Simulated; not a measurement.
# Levels of theory for RbNbWO₆ (Imma)

All numbers come from a PAW code. (Simulation; no magnetic order is allowed.)

The cell is an 18-atom cell of RbNbWO₆ (Imma) from a materials database; cell and atoms were relaxed with r2SCAN. The symmetry is Imma (No. 74, orthorhombic); conventional cell a = 7.293 Å, b = 7.354 Å, c = 10.388 Å, 15.48 Å³ an atom. Around Rb lie 18 O at 3.14–3.77 Å; around Nb lie 6 O at 1.96–1.98 Å; around W lie 6 O at 1.90–1.92 Å; around O lie 2 W at 1.92 Å and 3 Rb at 3.38–3.73 Å; around O lie 2 Nb at 1.96 Å and 3 Rb at 3.14–3.72 Å; around O lie 1 W at 1.90 Å and 1 Nb at 1.98 Å and 3 Rb at 3.25–3.77 Å.

```
Rb Nb W O
1.0
    -3.64650    3.67704    5.19383
     3.64650   -3.67704    5.19383
     3.64650    3.67704   -5.19383
Rb Nb W O
2 2 2 12
Direct
  0.11673 0.86673 0.25000
  0.88327 0.13327 0.75000
  0.00000 0.50000 0.50000
  0.50000 0.50000 0.00000
  0.50000 0.50000 0.50000
  0.50000 0.00000 0.00000
  0.55798 0.80798 0.75000
  0.18565 0.43565 0.75000
  0.56000 0.81815 0.12290
  0.19525 0.43710 0.37710
  0.19525 0.81815 0.75814
  0.56000 0.43710 0.74186
  0.44202 0.19202 0.25000
  0.81435 0.56435 0.25000
  0.44000 0.18185 0.87710
  0.80475 0.56290 0.62290
  0.80475 0.18185 0.24186
  0.44000 0.56290 0.25814
```

Relaxed lattice by functional, symmetry kept:
```tsv
functional	k mesh	a (Å)	b (Å)	c (Å)	volume (Å³/atom)
PBE	4×4×4	7.355	7.417	10.477	15.88
r2SCAN	4×4×4	7.293	7.354	10.388	15.48
```

Gaps on the r2SCAN cell, each the least over its mesh and the special points:
```tsv
level	k mesh	gap (eV)	kind	edges	least direct gap (eV)
PBE	6×6×6	2.84	indirect	Γ–Y₀ (0.90) → Γ	3.07
PBE+SOC	6×6×6	2.72	indirect	Γ–Y₀ (0.92) → Γ	3.00
r2SCAN	6×6×6	3.14	indirect	Γ–Y₀ (0.92) → Γ	3.39
HSE06	4×4×4	4.09	indirect	Γ–Y₀ (0.92) → Γ	4.35
PBE0	4×4×4	4.84	indirect	Γ–Y₀ (0.92) → Γ	5.10
```
PBE: smearing of 0.02 eV; the others have fixed occupations.
Wave cutoffs: 420 eV, 500 eV (r2SCAN).
Points off the special ones are mesh points or PBE's searched band edges, reused at the other levels.

HSE06 gives an indirect gap of 4.09 eV, from Γ–Y₀ (0.92 of the way from Γ) to Γ; the least direct gap is 4.35 eV at F₂. Spin-orbit coupling changes the PBE gap by -0.115 eV, to 2.72 eV.

r2SCAN covers 24 % of the step from PBE to HSE06. For gaps to 0.1 eV, spin-orbit coupling (up to 0.115 eV on PBE's least or direct gap) has to be included. All these functionals give a gap of the same kind, indirect.

r2SCAN (ground state on 4×4×4): The electronic dielectric tensor ε∞ is 5.03, 5.04 and 5.01 along x, y and z. Born charges, averaged over directions: Rb +1.31, Nb +8.83, W +9.69, O -3.35 to -3.29 e. The program notes that the ground state's band table doesn't vouch for all the bands that the response reads.

Only the levels marked +SOC include spin-orbit coupling.

Timing: 8 timed runs behind this (inputs of 18 atoms) took 11 s to 2.5 min of wall time each (median 15 s), on one NVIDIA H100 GPU, with 4 threads of AMD EPYC 7R13 (Zen 3). For example: PBE band structure, 11 s; r2SCAN single point, 12 s; r2SCAN relaxation, 14 s; PBE relaxation, 16 s; PBE0 single point, 2.1 min; HSE06 single point, 2.5 min. Each time covers all that its run computed. The hosts were shared, and the program was a development build.
